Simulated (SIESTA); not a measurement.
A run of SIESTA 5.4.2 is set up as follows.

The input HgS.fdf:

```
SystemLabel                     HgS
NumberOfSpecies                 2
%block ChemicalSpeciesLabel
  1  80 Hg
  2  16 S
%endblock ChemicalSpeciesLabel
%include FC.fdf

%block kgrid.MonkhorstPack
    3   0   0  0.0
    0   3   0  0.0
    0   0   3  0.0
%endblock kgrid.MonkhorstPack
XC.Functional                   GGA
XC.Authors                      PBE
PAO.BasisSize                   DZP
PAO.EnergyShift                 0.005 Ry
Mesh.Cutoff                     800 Ry
OccupationFunction              FD
ElectronicTemperature           0.05 eV
MaxSCFIterations                120
SCF.MustConverge                false
SCF.Mixer.Method                Pulay
SCF.Mixer.Weight                0.25
SCF.Mixer.History               8
SCF.DM.Tolerance                1.0e-05
SCF.H.Tolerance                 1.0e-04 eV
WriteForces                     true
Charge.Mulliken                 end
MD.TypeOfRun                    FC
%block PAO.Basis
  Hg 5
  n=5 0 2
    2.496 0.000
  n=6 0 2
    5.425 0.000
  n=5 1 2
    2.943 0.000
  n=6 1 1
    5.425
  n=5 2 2
    4.687 0.000
%endblock PAO.Basis
Diag.ParallelOverK              true
```

The input fcbuild.fdf:

```
SystemLabel                     HgS
NumberOfAtoms                   2
LatticeConstant                 1.0 Ang
%block LatticeVectors
     0.0000100000     2.9789450000     2.9789450000
     2.9789450000     0.0000100000     2.9789450000
     2.9789450000     2.9789450000     0.0000100000
%endblock LatticeVectors
AtomicCoordinatesFormat         NotScaledCartesianAng
%block AtomicCoordinatesAndAtomicSpecies
     0.0000000000     0.0000000000     0.0000000000 1 200.5920
     4.4684309579     4.4684309579     4.4684309579 2 32.0600
%endblock AtomicCoordinatesAndAtomicSpecies
SuperCell_1                     1
SuperCell_2                     1
SuperCell_3                     1
AtomicDispl                     0.04 Bohr
BandLinesScale                  ReciprocalLatticeVectors
%block BandLines
    1    0.000000   0.000000   0.000000  \Gamma
    8    0.500000   0.000000   0.500000  X
    4    0.500000   0.250000   0.750000  W
    3    0.375000   0.375000   0.750000  K
    8    0.000000   0.000000   0.000000  \Gamma
    7    0.500000   0.500000   0.500000  L
    5    0.625000   0.250000   0.625000  U
    3    0.500000   0.250000   0.750000  W
    6    0.500000   0.500000   0.500000  L
    5    0.375000   0.375000   0.750000  K
    1    0.625000   0.250000   0.625000  U
    3    0.500000   0.000000   0.500000  X
%endblock BandLines
```

FC.fdf

```
NumberOfAtoms          54

LatticeConstant    1.8897261246  Bohr

%block LatticeVectors
   0.0000300000     8.9368350000     8.9368350000
   8.9368350000     0.0000300000     8.9368350000
   8.9368350000     8.9368350000     0.0000300000
%endblock LatticeVectors

AtomicCoordinatesFormat  NotScaledCartesianBohr

%block AtomicCoordinatesAndAtomicSpecies
 -11.2587992779   -11.2587992779   -11.2587992779      1
  -2.8146885607    -2.8146885607    -2.8146885607      2
  -5.6294090876    -5.6294090876   -11.2587803806      1
   2.8147016296     2.8147016296    -2.8146696634      2
  -0.0000188973    -0.0000188973   -11.2587614834      1
   8.4440918200     8.4440918200    -2.8146507662      2
  -5.6294090876   -11.2587803806    -5.6294090876      1
   2.8147016296    -2.8146696634     2.8147016296      2
  -0.0000188973    -5.6293901903    -5.6293901903      1
   8.4440918200     2.8147205269     2.8147205269      2
   5.6293712931     0.0000000000    -5.6293712931      1
  14.0734820103     8.4441107172     2.8147394242      2
  -0.0000188973   -11.2587614834    -0.0000188973      1
   8.4440918200    -2.8146507662     8.4440918200      2
   5.6293712931    -5.6293712931     0.0000000000      1
  14.0734820103     2.8147394242     8.4441107172      2
  11.2587614834     0.0000188973     0.0000188973      1
  19.7028722006     8.4441296145     8.4441296145      2
 -11.2587803806    -5.6294090876    -5.6294090876      1
  -2.8146696634     2.8147016296     2.8147016296      2
  -5.6293901903    -0.0000188973    -5.6293901903      1
   2.8147205269     8.4440918200     2.8147205269      2
   0.0000000000     5.6293712931    -5.6293712931      1
   8.4441107172    14.0734820103     2.8147394242      2
  -5.6293901903    -5.6293901903    -0.0000188973      1
   2.8147205269     2.8147205269     8.4440918200      2
   0.0000000000     0.0000000000     0.0000000000      1
   8.4441107172     8.4441107172     8.4441107172      2
   5.6293901903     5.6293901903     0.0000188973      1
  14.0735009076    14.0735009076     8.4441296145      2
   0.0000000000    -5.6293712931     5.6293712931      1
   8.4441107172     2.8147394242    14.0734820103      2
   5.6293901903     0.0000188973     5.6293901903      1
  14.0735009076     8.4441296145    14.0735009076      2
  11.2587803806     5.6294090876     5.6294090876      1
  19.7028910979    14.0735198048    14.0735198048      2
 -11.2587614834    -0.0000188973    -0.0000188973      1
  -2.8146507662     8.4440918200     8.4440918200      2
  -5.6293712931     5.6293712931     0.0000000000      1
   2.8147394242    14.0734820103     8.4441107172      2
   0.0000188973    11.2587614834     0.0000188973      1
   8.4441296145    19.7028722006     8.4441296145      2
  -5.6293712931     0.0000000000     5.6293712931      1
   2.8147394242     8.4441107172    14.0734820103      2
   0.0000188973     5.6293901903     5.6293901903      1
   8.4441296145    14.0735009076    14.0735009076      2
   5.6294090876    11.2587803806     5.6294090876      1
  14.0735198048    19.7028910979    14.0735198048      2
   0.0000188973     0.0000188973    11.2587614834      1
   8.4441296145     8.4441296145    19.7028722006      2
   5.6294090876     5.6294090876    11.2587803806      1
  14.0735198048    14.0735198048    19.7028910979      2
  11.2587992779    11.2587992779    11.2587992779      1
  19.7029099951    19.7029099951    19.7029099951      2
%endblock AtomicCoordinatesAndAtomicSpecies

MD.TypeOfRun           FC
FC.First             27
FC.last              28
FC.Displacement      0.0400000000  Bohr
```

Potentials or basis: PseudoDojo 0.4 standard (PBE files), DZP (energy shift 0.005 Ry; two zetas on semicore shells).

Launch:

```sh
$ fcbuild < fcbuild.fdf
$ mpirun -n 4 siesta HgS.fdf > HgS.out 2>&1
$ vibra < fcbuild.fdf > vibra.out
```

Question: Predict the highest phonon frequency, LO-TO splitting left out.

Answer: 314 cm⁻¹.

Phonon frequencies in cm⁻¹ (negative: imaginary):
| q point | frequencies |
| --- | --- |
| (0.000, 0.000, 0.000) | 0 0 0 193 193 193 |
| (0.312, 0.000, 0.312) | 15 20 89 251 251 274 |
| (0.500, 0.125, 0.625) | -8 21 105 270 271 291 |
| (0.375, 0.375, 0.750) | 21 23 101 260 276 291 |
| (0.141, 0.141, 0.281) | -7 16 58 211 224 249 |
| (0.143, 0.143, 0.143) | -18 -18 41 203 203 222 |
| (0.500, 0.500, 0.500) | 35 35 101 234 234 314 |
| (0.625, 0.250, 0.625) | 21 23 101 260 276 291 |
| (0.500, 0.333, 0.667) | 22 30 98 257 267 295 |
| (0.475, 0.475, 0.550) | 34 35 100 236 237 312 |
| (0.625, 0.250, 0.625) | 21 23 101 260 276 291 |

Caveat: some modes are imaginary. The run has no spin-orbit coupling, so splittings on Hg are missing.

Timing: the SIESTA run behind this took 23 min (wall time) on 4 MPI ranks of Intel Xeon 6975P-C (Granite Rapids). The host was shared with other jobs, which can slow a run.
